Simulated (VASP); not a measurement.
Wanted: the native input for a VASP 6.6.1 run.

| Quantity | Value |
| --- | --- |
| Task | density of states |
| Functional | PBE |
| Potentials or basis | VASP PAW PBE potentials, release 64 (Mo_sv, P) |
| Cutoff | 520 eV |
| k mesh | 7 × 7 × 1 |
| Occupations | fermi-dirac, width 0.05 eV |
| Spin | no spin polarisation |
| Hubbard terms | Mo d U = 6 eV |
| Dipole correction | yes |
| k mesh for the DOS | 11 × 11 × 1 |
| Occupations for the DOS | tetrahedron |
| Further INCAR settings | ALGO = Fast; EDIFF = 1e-07 |

Slab: Mo4P3, a slab with vacuum.

```
Mo P
1.0
     3.22300    0.00000    0.00000
    -1.61150    2.79120    0.00000
     0.00000    0.00000   24.57300
Mo P
4 3
Cartesian
  0.0000 0.0000 7.5000
  0.0000 0.0000 10.6910
  0.0000 0.0000 13.8820
  0.0000 0.0000 17.0730
  0.0000 1.8608 9.0955
  0.0000 1.8608 12.2865
  0.0000 1.8608 15.4775
```

The input as run:

POSCAR

```
Mo4P3
1.0
    3.2230000534      0.0000000000      0.0000000000
   -1.6115000267      2.7911999227      0.0000000000
    0.0000000000      0.0000000000     24.5730000000
Mo P
4 3
Direct
    0.0000000000      0.0000000000      0.3052130387
    0.0000000000      0.0000000000      0.4350710129
    0.0000000000      0.0000000000      0.5649289871
    0.0000000000      0.0000000000      0.6947869613
    0.3333333333      0.6666666666      0.3701420258
    0.3333333333      0.6666666666      0.5000000000
    0.3333333333      0.6666666666      0.6298579742
```

INCAR.step1

```
PREC = Accurate
ENCUT = 520
EDIFF = 1E-7
ISMEAR = -1
SIGMA = 0.05
LREAL = F
LASPH = T
NELM = 80
ALGO = Fast
ISIF = 2
LWAVE = F
LCHARG = T
LMAXMIX = 4
LDAU = T
LDAUTYPE = 2
LDAUL = 2 -1
LDAUU = 6 0
LDAUJ = 0 0
LDAUPRINT = 1
LDIPOL = T
IDIPOL = 3
DIPOL = 0.5 0.5 0.500
GGA = PE
```

KPOINTS.step1

```
Automatic mesh
0
Gamma
  7 7 1
```

INCAR.step2

```
PREC = Accurate
ENCUT = 520
EDIFF = 1E-7
ISMEAR = -5
SIGMA = 0.05
LREAL = F
LASPH = T
NELM = 80
ALGO = Fast
ISIF = 2
LWAVE = F
LCHARG = F
LMAXMIX = 4
LDAU = T
LDAUTYPE = 2
LDAUL = 2 -1
LDAUU = 6 0
LDAUJ = 0 0
LDAUPRINT = 1
LDIPOL = T
IDIPOL = 3
DIPOL = 0.5 0.5 0.500
GGA = PE
LORBIT = 10
NEDOS = 1001
ICHARG = 11
```

KPOINTS.step2

```
Automatic mesh
0
Gamma
  11 11 1
```

Potentials or basis: VASP PAW PBE potentials, release 64 (Mo_sv, P).

Launch:

```bash
$ cat potpaw_PBE.64/Mo_sv/POTCAR potpaw_PBE.64/P/POTCAR > POTCAR
$ cp INCAR.step1 INCAR
$ cp KPOINTS.step1 KPOINTS
$ mpirun -np 1 vasp_std > vasp.out
$ cp INCAR.step2 INCAR
$ cp KPOINTS.step2 KPOINTS
$ mpirun -np 1 vasp_std > vasp.out
```

It gave:

| Item | Value |
| --- | --- |
| Valence electrons inside the program's atomic spheres | Mo 12.17, 12.51; P 2.49, 2.52 |

Caveat: U without spin polarisation on a metal has little footing; the U is typed as a test and isn't derived for this compound.

Wall time 2.7 min on 1 thread of Intel(R) Xeon(R) 6975P-C (Granite Rapids) (shared host), peak memory 0.35 GiB.
